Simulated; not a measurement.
## Ni: the effect of fixed moment

Crystal: Ni.

```
CELL_PARAMETERS angstrom
-1.38372 1.38372 1.38372
1.38372 -1.38372 1.38372
1.38372 1.38372 -1.38372
ATOMIC_POSITIONS crystal
Ni 0.00000 0.00000 0.00000
```

This isn't the form of Ni at room conditions, which is fcc.

Alike in all runs:

| Property | Result |
| --- | --- |
| Program | unnamed code |
| Task | single point |
| Functional | PBE |
| Potentials or basis | built-in PAW |
| Cutoff | 420 eV (not typed: the program's choice for these potentials) |
| k mesh | 11 × 11 × 11 |
| Occupations | fermi-dirac, width 0.05 eV |

```csv
fixed moment,spin,starting moments,energy over the lowest run (meV/atom),pressure (GPa)
0,"collinear spin, program default start",-,21.7,5.9
0.2,"collinear spin, ferromagnetic start",[0.2] μB,16.1,6.1
0.5,"collinear spin, ferromagnetic start",[0.5] μB,0.0,7.2
0.8,"collinear spin, ferromagnetic start",[0.8] μB,46.0,9.9
1,"collinear spin, ferromagnetic start",[1.0] μB,129.3,12.4
1.2,"collinear spin, ferromagnetic start",[1.2] μB,?,?
1.5,"collinear spin, ferromagnetic start",[1.5] μB,643.2,21.8
2,"collinear spin, ferromagnetic start",[2.0] μB,1807.1,38.4
```

Q: What does the run with fixed moment 1.2 give?

A: Energy over the lowest run 288.1 meV/atom; pressure 15.6 GPa.

Worked out: A parabola through the other rows of the energy over the lowest run, of slope 1140 meV/atom per unit of fixed moment there, gives 343.4 meV/atom, against the run's 288.1. A parabola through the other rows of the pressure, of slope 19.8 GPa per unit of fixed moment there, gives 15.9 GPa, against the run's 15.6.

Caveats: the total moment is fixed, so each spin has its own Fermi level; the thresholds are loose for stress; the pressure on the cell as given is tens of GPa (some runs).

Run times: 8 timed runs behind this (PBE single point) needed 0.63 to 1.5 s of wall time each (median 1.2 s), on 2 threads of Arm Neoverse V1. Launch command: `dft run input.yaml --threads 2 --pin off --max-ram 5632MiB --backend cpu --events-out ev --progress --plain --runs-dir out`. The hosts were shared with other jobs. The program was a development build.
